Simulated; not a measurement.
# Two runs on PbF$_{4}$

The geometry is COD entry 1528583, unchecked; take it as a test cell.

First run: DFT, PBE, all-electron LAPW, scalar-relativistic.

Command: `dft run input.yaml --threads 2 --pin off --max-ram 6144MiB --backend cpu --events-out ev --progress --plain --runs-dir out` The run took 55 s on 2 threads of Intel(R) Xeon(R) Platinum 8488C (Sapphire Rapids), with other jobs on the host, peak memory 0.78 GiB.

```yaml
crystal:
  lattice:
    - [-2.1235, 2.1235, 4.015]
    - [2.1235, -2.1235, 4.015]
    - [2.1235, 2.1235, -4.015]
  atoms:
    - { symbol: Pb, position: [0.0, 0.0, 0.0] }
    - { symbol: F, position: [0.245, 0.245, 0.0] }
    - { symbol: F, position: [0.755, 0.755, 0.0] }
    - { symbol: F, position: [0.5, 0.0, 0.5] }
    - { symbol: F, position: [0.0, 0.5, 0.5] }
kpoints:
  mp_grid: { grid: [7, 7, 7] }
  band_path:
    path:
      - [0.0, 0.0, 0.0]
      - [0.0, 0.0, 0.5]
      - [0.25, 0.25, 0.25]
      - [0.0, 0.5, 0.0]
      - [0.0, 0.0, 0.0]
      - [0.5, 0.5, -0.5]
      - [0.319931596, 0.680068404, -0.319931596]
      - [-0.319931596, 0.319931596, 0.319931596]
      - [0.0, 0.0, 0.0]
    npoints: 14
scf:
  occupations: { method: fermi_dirac, width: 0.01 }
hamiltonian:
  xc: pbe
  pseudopotentials: { kind: all_electron, lapw: { basis_error: 0.001 } }
output:
  forces: true
  stress: true
  eigenvalues: true
  populations: true
  dos: { projected: true, de: 0.2, e_range: [-14, 8] }
```

Result: converged; pressure 7.54 GPa; largest force 0.542 eV/Å; gap on the k mesh 2.23 eV (the mesh can miss the band edges); 10 SCF iterations.

No spin–orbit coupling, which matters for the heavy atoms here.

The input is then changed:

```diff
@@ -27,5 +27,5 @@
   occupations: { method: fermi_dirac, width: 0.01 }
 hamiltonian:
-  xc: pbe
+  xc: revpbe
   pseudopotentials: { kind: all_electron, lapw: { basis_error: 0.001 } }
 output:
@@ -34,4 +34,3 @@
   eigenvalues: true
   populations: true
-  dos: { projected: true, de: 0.2, e_range: [-14, 8] }
```

What does the second run give?

It converged; pressure 10.25 GPa; largest force 0.615 eV/Å; gap on the k mesh 2.30 eV (the mesh can miss the band edges); 10 SCF iterations.

The results part of its log:

```
SCF 1 converged in 10 iterations: F = -578956.520807 eV  dr2 = 3.70e-8
NSCF: frozen V_eff on 113 k-points
SCF converged after 10 iterations
Free energy (F): -578956.520807 eV
Harris-Foulkes:  -578956.520807 eV  (|F-HF|=4.70e-8)
Internal energy: -578956.520807 eV  (E = F + TS)
E sigma→0 (E₀):  -578956.520807 eV
Fermi energy:    5.161424 eV
--- Per-component energies (eV) ---
  E_band       = -15475.117740
  E_kinetic    = 665867.372731
  E_xc         = -11732.117034
  E_electrostatic = -1233091.776504  (all electrons and nuclei)
  E_smearing   = -0.000000  (= −TS)
  E_closure    = 0.000000  (closes the sum)
  E_atoms      = -578937.929788  (free atoms, spherical and without spin; not in F)
  Σ components = -578956.520807   (vs F -578956.520807, Δ=0.00e0)
  Basis errors (estimates in eV, not in F): energy 5.0e-4 per atom: plane waves 4.5e-4 (2.7e-4 summed), levels above the bands 0.0e0, relativity 3.7e-7, radial functions 5.1e-5, core shells 1.1e-7; eigenvalues (radial functions only) 3.2e-6; not estimated: angular momenta, meshes, grids; target (lapw.basis_error) 1.0e-3; muffin-tin radii F 0.869 Å, Pb 1.098 Å
--- Forces (eV/Å), atoms counted from 1 ---
  atom   1  Pb     0.00000000    -0.00000000     0.00000000
  atom   2  F      0.00000000    -0.00000000     0.61492404
  atom   3  F      0.00000000    -0.00000000    -0.61492404
  atom   4  F     -0.00000000     0.00000000    -0.00000000
  atom   5  F      0.00000000     0.00000000    -0.00000000
  max |Σ_I F_I| component: 7.59e-19 eV/Å
--- Stress (GPa, compression-positive) ---
       10.568460       0.000000       0.000000
        0.000000      10.568460      -0.000000
        0.000000      -0.000000       9.600675
  P = ⅓ Tr σ = 10.2459 GPa (102.459 kbar)
--- Band table (eV; the first three rows and the last of 40) ---
  k-point 0: bands = ["-648.3106", "-648.3106", "-647.8788", "-647.8788", "-633.4811", "-633.4811", "-633.3735", "-390.1176", "-390.1047", "-390.0408", "-390.0408", "-390.0029", "-132.5419", "-121.5124", "-121.5124", "-121.4672", "-121.4582", "-121.4207", "-121.4207", "-121.4049", "-74.4887", "-74.4887", "-74.4293", "-17.1787", "-16.9492", "-16.5802", "-15.8386", "-10.0150", "-10.0150", "-10.0045", "-9.2732", "-9.1767", "-0.1229", "-0.1229", "0.3364", "0.8641", "2.6532", "2.6532", "2.7065", "3.1362", "3.1362", "3.1556", "3.7865", "3.7865", "6.3026", "15.5699", "16.4762", "16.4762", "17.5201", "19.6055", "20.3179", "21.2181", "21.2537"]
  k-point 1: bands = ["-648.3106", "-648.3106", "-647.8788", "-647.8788", "-633.4811", "-633.4811", "-633.3735", "-390.1176", "-390.1047", "-390.0408", "-390.0408", "-390.0029", "-132.5419", "-121.5124", "-121.5124", "-121.4672", "-121.4582", "-121.4207", "-121.4207", "-121.4049", "-74.4887", "-74.4887", "-74.4293", "-17.0944", "-16.8974", "-16.5656", "-15.8586", "-10.0225", "-10.0189", "-10.0179", "-9.4648", "-9.3633", "-1.5273", "0.4016", "0.9866", "1.7807", "2.5091", "2.5279", "2.7492", "3.1157", "3.2896", "3.3193", "3.5363", "3.7928", "6.7688", "15.3932", "15.8101", "16.8538", "17.0198", "19.8723", "19.9487", "20.9290", "21.1863"]
  k-point 2: bands = ["-648.3106", "-648.3106", "-647.8788", "-647.8788", "-633.4811", "-633.4811", "-633.3735", "-390.1176", "-390.1047", "-390.0408", "-390.0408", "-390.0029", "-132.5419", "-121.5124", "-121.5124", "-121.4672", "-121.4582", "-121.4207", "-121.4207", "-121.4049", "-74.4888", "-74.4888", "-74.4293", "-16.8892", "-16.7733", "-16.5377", "-15.9028", "-10.0559", "-10.0489", "-10.0391", "-10.0278", "-9.5866", "-2.7233", "1.2920", "1.6103", "2.2464", "2.2770", "2.7807", "2.9773", "3.0021", "3.2623", "3.5499", "3.6508", "3.7951", "8.0105", "14.3558", "14.7034", "15.9787", "17.8524", "19.6318", "19.6422", "20.6196", "22.2772"]
  k-point 39: bands = ["-648.3106", "-648.3106", "-647.8788", "-647.8788", "-633.4811", "-633.4811", "-633.3735", "-390.1176", "-390.1047", "-390.0408", "-390.0408", "-390.0029", "-132.5419", "-121.5124", "-121.5124", "-121.4672", "-121.4582", "-121.4207", "-121.4207", "-121.4049", "-74.4887", "-74.4887", "-74.4293", "-17.0711", "-16.9217", "-16.4561", "-16.0498", "-10.0109", "-10.0102", "-10.0040", "-9.4091", "-9.2481", "-1.0699", "-0.2199", "0.9377", "1.7036", "2.3310", "2.5411", "2.6587", "2.8287", "3.2528", "3.2949", "3.8767", "3.9159", "7.2250", "14.4731", "15.8834", "16.7103", "17.8172", "19.4249", "21.0633", "22.2161", "22.2782"]
--- Löwdin populations: 5 sites ---
  site symbol       q [e]
     0     Pb     80.0729
     1      F      9.4269
     2      F      9.4269
     3      F      9.4620
     4      F      9.4620
  spilling = 0.001264 (of n_electrons = 118.000000)
```
